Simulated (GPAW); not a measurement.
Input of a GPAW 26.7.0 run:

The input run.py:

```python
from ase.dft.bandgap import bandgap
from ase.io import write
from ase.spacegroup import crystal
from ase.units import GPa
from gpaw import GPAW, PW

# Y 4a
# N 4d
atoms = crystal(['Y', 'N'],
                basis=[[0.0, 0.0, 0.0],
                       [0.25, 0.25, 0.75]],
                spacegroup=216, setting=1,  # F-43m
                cellpar=[5.295986, 5.295986, 5.295986, 90.0, 90.0, 90.0],
                primitive_cell=True)

calc = GPAW(mode=PW(650),
            xc='LDA',
            kpts={'size': (7, 7, 7), 'gamma': True},
            occupations={'name': 'fermi-dirac', 'width': 0.05},
            setups={'Y': ':d,4.0'},
            nbands=18,
            maxiter=120,
            txt='gpaw.txt')
atoms.calc = calc
energy = atoms.get_potential_energy()
forces = atoms.get_forces()
stress = atoms.get_stress()
calc.write('gs.gpw')
write('result.traj', atoms)
print(f'Energy: {energy:.6f} eV')
print('Forces (eV/A):')
print(forces.round(4))
print('Stress (GPa):', (stress / GPa).round(3))
print('Fermi level:', round(calc.get_fermi_level(), 4), 'eV')
print(f'Gap: {bandgap(calc)[0]:.4f} eV, direct: {bandgap(calc, direct=True)[0]:.4f} eV')
```

Potentials or basis: the program's PAW data sets (release 1.2.1) made for this functional, pw.

The run is started by

```console
$ OMP_NUM_THREADS=1 python run.py
```

(1) Predict the band gap on the k mesh.

(2) Predict the pressure.

Results:

(1) 1.65 eV, indirect (least direct gap 2.36 eV).

(2) -0.8 GPa.

Caveat: the cutoff is short for stress and forces, so pressures can be off by a GPa or more; an odd mesh through Γ misses points on the zone boundary, where band edges often lie.

Run time: a run of the LDA+U single point behind this (2 atoms in its input) took 13 s on one thread of Arm Neoverse V1. The host was shared, so the time is rough.
